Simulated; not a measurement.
The cell is COD entry 1011260, as deposited and not checked against the literature; nothing was relaxed. It is an old determination, and later ones may differ. The listed cell was then made from it by scaling, straining or moving an atom.

An input for CdS: DFT, PBE, PAW with the program's default frozen-core files, scalar-relativistic.

```yaml
crystal:
  lattice:
    - [0.0, 2.9292720848, 2.9292720848]
    - [2.9292720848, 0.0, 2.9292720848]
    - [2.9292720848, 2.9292720848, 0.0]
  atoms:
    - { symbol: Cd, position: [0.0, 0.0, 0.0] }
    - { symbol: S, position: [0.75, 0.75, 0.75] }
kpoints:
  mp_grid: { grid: [8, 8, 8] }
scf:
  occupations: { method: fermi_dirac, width: 0.01 }
hamiltonian:
  xc: pbe
  pseudopotentials: { kind: paw }
output:
  forces: true
  stress: true
  eigenvalues: true
  efg: { contact_densities: true }
```

The results part of the log:

```
SCF 1 converged in 6 iterations: F = -9157.817727 eV  dr2 = 2.50e-9
  greatest PAW one-centre occupation: 1.000 electrons in one spin orbital (limit 2), on the Cd atom at site 0 (counted from 0), in its partial waves of l = 0
SCF converged after 6 iterations
Free energy (F): -9157.817727 eV
Harris-Foulkes:  -9157.817727 eV  (|F-HF|=2.32e-9)
Internal energy: -9157.817727 eV  (E = F + TS)
E sigma→0 (E₀):  -9157.817727 eV
Fermi energy:    7.290064 eV
--- Per-component energies (eV) ---
  E_band       = -510.546104
  E_kinetic    = 611.686147
  E_local      = -4031.649180  (includes V_loc(G=0)·N_el)
  E_nonlocal   = 62.158056
  E_hartree    = 1850.796511
  E_xc         = -273.823328
  E_vxc        = -309.014724  (∫ρ·V_xc dr)
  E_paw        = -4683.798792  (= ΣΔE_a)
  E_vpaw       = -545.318496  (= ΣTr[D̂ρ^β])
  E_aug_tail   = 0.000016  (compensation charges beyond the density's cutoff)
  E_ewald      = -2693.187157
  E_smearing   = -0.000000  (= −TS)
  E_closure    = 0.000000  (closes the sum)
  Σ components = -9157.817727   (vs F -9157.817727, Δ=0.00e0)
--- Forces (eV/Å), atoms counted from 1 ---
  atom   1  Cd    -0.00000000    -0.00000000    -0.00000000
  atom   2  S      0.00000000    -0.00000000     0.00000000
  max |Σ_I F_I| component: 1.02e-16 eV/Å
--- Stress (GPa, compression-positive) ---
        2.005666       0.000000      -0.000000
       -0.000000       2.005666       0.000000
       -0.000000       0.000000       2.005666
  P = ⅓ Tr σ = 2.0057 GPa (20.057 kbar)
--- PAW observables at the nuclei: V_zz in 10²¹ V/m², potentials from the cell's mean, atoms counted from 1 ---
  atom   1  Cd V_zz =    -0.000000   η = 0.0000   by run symmetry: forbidden
            electrostatic potential = -7703.986071 V   contact ρ = 1035901.840418 e/Å³
  atom   2  S  V_zz =    +0.000000   η = 0.0000   by run symmetry: forbidden
            electrostatic potential = -1633.458146 V   contact ρ = 19766.567609 e/Å³
--- Band table (eV; the first three rows and the last of 29) ---
  k-point 0: bands = ["-94.5470", "-55.6193", "-55.6193", "-55.6193", "-5.5599", "-0.9490", "-0.9490", "-0.9490", "-0.4861", "-0.4861", "6.7259", "6.7259", "6.7259", "7.8432", "13.2547", "13.2547", "13.2547"]
  k-point 1: bands = ["-94.5470", "-55.6194", "-55.6193", "-55.6193", "-5.4993", "-0.9272", "-0.9272", "-0.8958", "-0.4871", "-0.4871", "5.7131", "6.6074", "6.6074", "8.6782", "12.9920", "13.4490", "13.4490"]
  k-point 2: bands = ["-94.5470", "-55.6196", "-55.6193", "-55.6193", "-5.3522", "-0.8801", "-0.8801", "-0.7065", "-0.4819", "-0.4819", "4.2683", "6.3399", "6.3399", "9.4778", "12.9844", "13.7500", "13.7500"]
  k-point 28: bands = ["-94.5470", "-55.6197", "-55.6197", "-55.6195", "-5.0180", "-0.7231", "-0.7056", "-0.5240", "-0.4784", "0.1227", "2.8927", "4.5214", "4.5879", "12.0941", "12.1575", "13.9248", "14.7596"]
```

Time and hardware: the run behind this (2 atoms in its input) took 2.7 s of wall time on one thread (processor not recorded). The program was a development build.
